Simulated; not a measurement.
Single points with r2SCAN, PAW, spin-restricted, at the geometries given.

**Question.** Rank them by the largest positive Bader charge, smallest first.
A.
Pa (500 eV, 12×12×12 mesh on the cell that ran, as a rule the primitive one, fermi-dirac 0.1 eV)
```cif
data_structure
_symmetry_space_group_name_H-M 'Fm-3m'
_symmetry_Int_Tables_number 225
_cell_length_a 4.7072
_cell_length_b 4.7072
_cell_length_c 4.7072
_cell_angle_alpha 90.000
_cell_angle_beta 90.000
_cell_angle_gamma 90.000
_cell_volume 104.30
loop_
_atom_site_label
_atom_site_type_symbol
_atom_site_symmetry_multiplicity
_atom_site_Wyckoff_symbol
_atom_site_fract_x
_atom_site_fract_y
_atom_site_fract_z
_atom_site_occupancy
Pa1 Pa 4 a 0.00000 0.00000 0.00000 1
```
B.
Be2B (500 eV, 12×12×12 mesh on the cell that ran, as a rule the primitive one, fermi-dirac 0.1 eV)
```
Be B
1.0
     0.00000    2.31541    2.31541
     2.31541    0.00000    2.31541
     2.31541    2.31541    0.00000
Be B
2 1
Direct
  0.25000 0.25000 0.25000
  0.75000 0.75000 0.75000
  0.00000 0.00000 0.00000
```
C.
SnAs (500 eV, 5×5×5 mesh on the cell that ran, as a rule the primitive one, fermi-dirac 0.1 eV)
```
Sn As
1.0
    -0.08897    2.94627    3.08827
     2.95859    0.03927    2.96004
     3.02819    2.88764   -0.03034
Sn As
1 1
Direct
  0.98604 0.98001 0.99306
  0.24486 0.22393 0.24024
```

**Answer.** A (+0.00 e), C (+0.68 e), B (+1.59 e).

Origins: Pa, a known structure type with other elements, at an estimated volume; Be2B, a database entry at a rescaled volume; SnAs, a known structure type with other elements, at an estimated volume. Caveats for one or more cells: many states at the Fermi level without spin polarisation, so a magnetic state may lie lower; the k mesh is coarse if the cell is a metal.

Run times: 3 timed runs behind this needed 8.9 to 41 s of wall time each, on one thread (processor not recorded). The program was a development build.
